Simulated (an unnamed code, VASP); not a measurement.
# V (monovacancy in V) in two plane-wave programs, part 2 of 2

One calculation is typed for both programs; each brings its own data sets. How far apart do they land? The unnamed-code run is a path of several images between two structures; VASP solves one of them, and the two are compared there.

VASP 6.6.1 and the unnamed code.

So far: The structure; the unnamed code: path of images, PBE.

### Step 3. VASP: single point, PBE

Level of this step: PBE, no spin polarisation; plane waves and PAW (V_sv) (VASP).

The same cell, functional, mesh and smearing now go to VASP, with its own data sets.

Lines of VASP's logs that name or quote its potential files are left out.

Input file INCAR:

```
SYSTEM = V
PREC = Accurate
ENCUT = 400
EDIFF = 1E-06
NELM = 120
ISMEAR = 1
SIGMA = 0.1
LREAL = Auto
ALGO = Normal
GGA = PE
NBANDS = 400
LASPH = .TRUE.
LORBIT = 11
LWAVE = .FALSE.
LCHARG = .FALSE.
ISIF = 2
GGA_COMPAT = .FALSE.
KPAR = 8
```

Input file POSCAR:

```
V
1.0
    9.0861000000      0.0000000000      0.0000000000
    0.0000000000      9.0861000000      0.0000000000
    0.0000000000      0.0000000000      9.0861000000
V
53
Direct
    0.0003593401      0.0003593401      0.0003593401
    0.1771967071      0.1771967071      0.1771967071
    0.0021651754      0.0021651754      0.3333333333
    0.1771967071      0.1771967071      0.4894699596
    0.0003593401      0.0003593401      0.6663073266
    0.1642530899      0.1642530899      0.8333333333
    0.0021651754      0.3333333333      0.0021651754
    0.1771967071      0.4894699596      0.1771967071
    0.9897046037      0.3333333333      0.3333333333
    0.1771967071      0.4894699596      0.4894699596
    0.0021651754      0.3333333333      0.6645014913
    0.1642530899      0.5024135768      0.8333333333
    0.0003593401      0.6663073266      0.0003593401
    0.1642530899      0.8333333333      0.1642530899
    0.0021651754      0.6645014913      0.3333333333
    0.1642530899      0.8333333333      0.5024135768
    0.0003593401      0.6663073266      0.6663073266
    0.1661557764      0.8333333333      0.8333333333
    0.3333333333      0.0021651754      0.0021651754
    0.4894699596      0.1771967071      0.1771967071
    0.3333333333      0.9897046037      0.3333333333
    0.4894699596      0.1771967071      0.4894699596
    0.3333333333      0.0021651754      0.6645014913
    0.5024135768      0.1642530899      0.8333333333
    0.3333333333      0.3333333333      0.9897046037
    0.4894699596      0.4894699596      0.1771967071
    0.4894699596      0.4894699596      0.4894699596
    0.3333333333      0.3333333333      0.6769620629
    0.5024135768      0.5024135768      0.8333333333
    0.3333333333      0.6645014913      0.0021651754
    0.5024135768      0.8333333333      0.1642530899
    0.3333333333      0.6769620629      0.3333333333
    0.5024135768      0.8333333333      0.5024135768
    0.3333333333      0.6645014913      0.6645014913
    0.5005108903      0.8333333333      0.8333333333
    0.6663073266      0.0003593401      0.0003593401
    0.8333333333      0.1642530899      0.1642530899
    0.6645014913      0.0021651754      0.3333333333
    0.8333333333      0.1642530899      0.5024135768
    0.6663073266      0.0003593401      0.6663073266
    0.8333333333      0.1661557764      0.8333333333
    0.6645014913      0.3333333333      0.0021651754
    0.8333333333      0.5024135768      0.1642530899
    0.6769620629      0.3333333333      0.3333333333
    0.8333333333      0.5024135768      0.5024135768
    0.6645014913      0.3333333333      0.6645014913
    0.8333333333      0.5005108903      0.8333333333
    0.6663073266      0.6663073266      0.0003593401
    0.8333333333      0.8333333333      0.1661557764
    0.6645014913      0.6645014913      0.3333333333
    0.8333333333      0.8333333333      0.5005108903
    0.6663073266      0.6663073266      0.6663073266
    0.8333333333      0.8333333333      0.8333333333
```

Input file KPOINTS:

```
Automatic mesh
0
Gamma
3 3 3
0 0 0
```

PAW data sets: V_sv (PBE family, release 64).

Launch:

```sh
mpirun -np 8 vasp_std
```

Numbers of over 12 decimals in the logs are rounded to 6 here.

Output:

```text
[banner, memory and clock lines left out]
running    8 mpi-ranks, on    1 nodes
[...]
|                                                                             |
|           W    W    AA    RRRRR   N    N  II  N    N   GGGG   !!!           |
|           W    W   A  A   R    R  NN   N  II  NN   N  G    G  !!!           |
|           W    W  A    A  R    R  N N  N  II  N N  N  G       !!!           |
|           W WW W  AAAAAA  RRRRR   N  N N  II  N  N N  G  GGG   !            |
|           WW  WW  A    A  R   R   N   NN  II  N   NN  G    G                |
|           W    W  A    A  R    R  N    N  II  N    N   GGGG   !!!           |
|                                                                             |
|     For optimal performance we recommend to set                             |
|       NCORE = 2 up to number-of-cores-per-socket                            |
|     NCORE specifies how many cores store one orbital (NPAR=cpu/NCORE).      |
|     This setting can greatly improve the performance of VASP for DFT.       |
|     The default, NCORE=1 might be grossly inefficient on modern             |
|     multi-core architectures or massively parallel machines. Do your        |
|     Unfortunately you need to use the default for GW and RPA                |
|     calculations (for HF NCORE is supported but not extensively tested      |
|     yet).                                                                   |
|                                                                             |

 LDA part: xc-table for (Slater+PW92), standard interpolation
 POSCAR, INCAR and KPOINTS ok, starting setup
[...]
entering main loop
       N       E                     dE             d eps       ncg     rms          rms(c)
DAV:   1     0.108388117657E+05    0.10839E+05   -0.35533E+05  3248   0.169E+03
DAV:   2     0.188283329332E+03   -0.10651E+05   -0.10471E+05  3200   0.645E+02
DAV:   3    -0.510871268985E+03   -0.69915E+03   -0.66969E+03  4344   0.174E+02
DAV:   4    -0.550515367520E+03   -0.39644E+02   -0.37632E+02  4128   0.323E+01
[...]
DAV:  21    -0.473266852551E+03    0.15952E-04   -0.11698E-04  3912   0.253E-02    0.342E-02
DAV:  22    -0.473266847326E+03    0.52250E-05   -0.21574E-05  3616   0.120E-02    0.154E-02
DAV:  23    -0.473266847462E+03   -0.13565E-06   -0.47576E-06  3064   0.570E-03
   1 F= -.47326685E+03 E0= -.47325834E+03  d E =-.255216E-01
```

From OUTCAR (step 3):

```text
  Total      -38.1951333    -38.1951333    -38.1951333      0.0000000      0.0000000      0.0000000
  in kB      -81.5804461    -81.5804461    -81.5804461      0.0000000      0.0000000      0.0000000
  external PRESSURE =     -81.5804461 kB  Pullay stress =       0.0000000 kB

 POSITION                                       TOTAL-FORCE (eV/Angst)
 -----------------------------------------------------------------------------------
      0.00327      0.00327      0.00327         0.002513      0.002513      0.002513
      1.61003      1.61003      1.61003        -0.000974     -0.000974     -0.000974
      0.01967      0.01967      3.02870         0.003363      0.003363      0.000000
      1.61003      1.61003      4.44737        -0.000974     -0.000974      0.000974
      0.00327      0.00327      6.05414         0.002513      0.002513     -0.002513
      1.49242      1.49242      7.57175         0.002385      0.002385      0.000000
      0.01967      3.02870      0.01967         0.003363     -0.000000      0.003363
      1.61003      4.44737      1.61003        -0.000974      0.000974     -0.000974
      8.99255      3.02870      3.02870         0.011720     -0.000000      0.000000
      1.61003      4.44737      4.44737        -0.000974      0.000974      0.000974
      0.01967      3.02870      6.03773         0.003363     -0.000000     -0.003363
      1.49242      4.56498      7.57175         0.002385     -0.002385      0.000000
      0.00327      6.05414      0.00327         0.002513     -0.002513      0.002513
      1.49242      7.57175      1.49242         0.002385     -0.000000      0.002385
[...]
-----------------------------------------------------------------------------------
    total drift:                                0.000015      0.000015      0.000015

  FREE ENERGIE OF THE ION-ELECTRON SYSTEM (eV)
  ---------------------------------------------------
  free  energy   TOTEN  =      -473.2668474617 eV

  energy  without entropy=     -473.2413258119  energy(sigma->0) =     -473.25834025

[... 3 further parts left out ...]
[key lines of the parts left out:]
E-fermi :   9.1562
```

This run has no spin polarisation, so a moment on V, if there is one, isn't seen. Its electron count is odd, so without a moment it is a metal by construction.

### Step 4. Side by side

Known differences besides the potentials themselves: the cutoff is 420 eV in the unnamed code and 400 eV in VASP (PREC = Accurate, projectors in real space). Total energies have different zeros and are not compared.

The largest component of a force difference here is 11 meV/Å.

### Step 5. Results

| Quantity | Value |
| --- | --- |
| r.m.s. force difference (single point, PBE) | 2.7 meV/Å |

**Reading.** The r.m.s. force difference is 2.7 meV/Å (single point, PBE), within the 12 meV/Å picked in this series as the mark of a large difference. Such differences can come from data sets, numerical settings and the points named under the comparisons, not from the functional's error against experiment.

[Lines on the potential files, build, host, timing and source positions are cut from VASP's logs without a mark.]

[Logs are printed without paths, hosts, clocks, repeated set-up lines and the standing remarks that a program may print on its own settings, such as how far it seeks lower states.]

[Hosts, paths, dates, database ids (printed as entryN), source tags and the programs' standing remarks are cut or masked in the printed files.]

[VASP runs that did not converge can be left out without a line of their own.]
